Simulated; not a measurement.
Runs of the program on In. The structure is tetragonal, space group I4/mmm (No. 139). Conventional cell: a = 3.251 Å, b = 3.251 Å, c = 4.947 Å, α = 90.00°, β = 90.00°, γ = 90.00°. In (site symmetry 4/mmm) has 12 In at 3.25 to 3.38 Å as nearest neighbours.

| task | level | cutoff (eV) | pressure (GPa) | V0 of scaled cells (Å³/atom) | B0 (GPa) |
| --- | --- | --- | --- | --- | --- |
| band structure | LDA | 179 | -2.5 | - | - |
| band structure | PBEsol | 179 | (a) | - | - |
| equation of state | PBEsol | - | - | (b) | 44 |
| equation of state | r2SCAN | - | - | 26.29 | 42 |

Alike in all rows: potentials or basis all-electron LAPW, scalar-relativistic; no spin polarisation; cell as given; k mesh 11 × 11 × 11; smearing fermi-dirac 0.05 eV; basis error allowed 0.001 eV/atom.

Q: Estimate the missing entries.

A: (a) -0.9; (b) 25.57.

Caveats: the cell was scaled at fixed shape and fractional positions, which overstates the stiffness of a crystal with free parameters, most of all of layers and chains (some runs).

Runs at the PBE level aren't shown here.

Wall times: LDA band structure, 7 s; PBEsol band structure, 7.1 s; PBEsol equation of state, 43 s; r2SCAN equation of state, 53 s. They ran on one thread of Intel Xeon Platinum 8488C (Sapphire Rapids). This isn't a like-for-like benchmark. The hosts were shared, and the program was a development build.
